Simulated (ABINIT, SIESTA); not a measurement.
This is a calculation of Mg5Se for ABINIT 10.8.3 (patched build). Atoms were shifted at random by some hundredths of an Å from the given cell, which wasn't relaxed again for these runs. The cell comes from a database or a generator and needn't be the stable form of this composition.

The input run.abi:

```
# Pseudopotentials
pp_dirpath "./"
pseudos "Se.GGA_PBE-JTH.xml, Mg.GGA_PBE-JTH.xml"

# Structure
acell 10.7468169586 10.7468169586 14.9680753372
rprim
     0.9531380340    -0.3025357635     0.0000000000
     0.9531380340     0.3025357635     0.0000000000
    -0.3018000399     0.0000000000     0.9533712477
ntypat 2
znucl 34 12
natom 6
typat 1 2 2 2 2 2
xred
     0.5784930000     0.5775910000     0.7067340000
     0.2827470000     0.2837900000     0.6731840000
     0.9582430000     0.9409500000     0.4473700000
     0.6555230000     0.6615390000     0.2907250000
     0.3366150000     0.3403780000     0.1096340000
     0.0017830000     0.0374690000     0.9416310000
chkprim 0
chksymtnons 0
tolsym 1.0e-6

# Plane-wave basis
ecut 19.0
pawecutdg 38.0
pawxcdev 0

# k points
kptopt 1
ngkpt 8 8 4
nshiftk 1
shiftk 0.0 0.0 0.0

# Exchange and correlation
ixc 11

# Bands and occupations
nband 34
occopt 3
tsmear 0.00183747

# SCF cycle
nstep 100
tolvrs 1.0e-9

# Output
iomode 3
prtwf 0
prteig 0
prtebands 0
enunit 1
prtden 1
prtvha 1
prtvclmb 1
prtpot 1
```

Potentials or basis: JTH PAW PBE v2.0.

Command:

```sh
$ mpirun --bind-to none -np 4 abinit run.abi > log 2>&1
```

Q: Translate it to SIESTA 5.4.2. Potentials or basis there: files PseudoDojo sr-pbe-0.4.1-standard, DZP (energy shift 0.003 Ry; two zetas on semicore shells).

A: As run (cutoffs and basis follow the program's own potentials, and thresholds, step limits or extra output files can differ):

The input Mg5Se.fdf:

```
SystemName                      Mg5Se
SystemLabel                     Mg5Se
NumberOfSpecies                 2
NumberOfAtoms                   6
%block ChemicalSpeciesLabel
  1  34 Se
  2  12 Mg
%endblock ChemicalSpeciesLabel

LatticeConstant                 1.0 Ang
%block LatticeVectors
     5.4204680000    -1.7205120000     0.0000000000
     5.4204680000     1.7205120000     0.0000000000
    -2.3904870000     0.0000000000     7.5514290000
%endblock LatticeVectors
AtomicCoordinatesFormat         Fractional
%block AtomicCoordinatesAndAtomicSpecies
     0.5784930000     0.5775910000     0.7067340000  1  Se
     0.2827470000     0.2837900000     0.6731840000  2  Mg
     0.9582430000     0.9409500000     0.4473700000  2  Mg
     0.6555230000     0.6615390000     0.2907250000  2  Mg
     0.3366150000     0.3403780000     0.1096340000  2  Mg
     0.0017830000     0.0374690000     0.9416310000  2  Mg
%endblock AtomicCoordinatesAndAtomicSpecies

%block kgrid.MonkhorstPack
    8   0   0  0.0
    0   8   0  0.0
    0   0   4  0.0
%endblock kgrid.MonkhorstPack
XC.Functional                   GGA
XC.Authors                      PBE
PAO.BasisSize                   DZP
PAO.EnergyShift                 0.003 Ry
Mesh.Cutoff                     800 Ry
OccupationFunction              FD
ElectronicTemperature           0.05 eV
MaxSCFIterations                120
SCF.MustConverge                false
SCF.Mixer.Method                Pulay
SCF.Mixer.Weight                0.25
SCF.Mixer.History               8
SCF.DM.Tolerance                5.0e-05
SCF.H.Tolerance                 1.0e-03 eV
WriteForces                     true
Charge.Mulliken                 end
%block PAO.Basis
  Se 4
  n=4 0 2
    5.139 0.000
  n=4 1 2
    6.735 0.000
  n=3 2 2
    2.657 0.000
  n=4 2 1
    6.735
  Mg 4
  n=2 0 2
    2.604 0.000
  n=3 0 2
    8.245 0.000
  n=2 1 2
    2.943 0.000
  n=3 1 1
    8.245
%endblock PAO.Basis
```

Potentials or basis: PseudoDojo 0.4 standard (PBE files), converted to PSML, two zetas on semicore shells, DZP (energy shift 0.003 Ry; two zetas on semicore shells).

Command:

```console
$ siesta Mg5Se.fdf > Mg5Se.out 2>&1
```

Both were run:

|  | ABINIT | SIESTA |
| --- | --- | --- |
| Pressure | -0.4 GPa | 1.3 GPa |
| Energy over the undisturbed cell | 4.8 meV/atom | 3.3 meV/atom |

The potentials hold 56 and 66 valence electrons a cell.

Pressure is positive in compression.

Wall time with 6 atoms in the input: PBE single point in ABINIT, 3.7 min on 4 MPI ranks of Arm Neoverse V2. The hosts were shared with other jobs, which can slow a run.
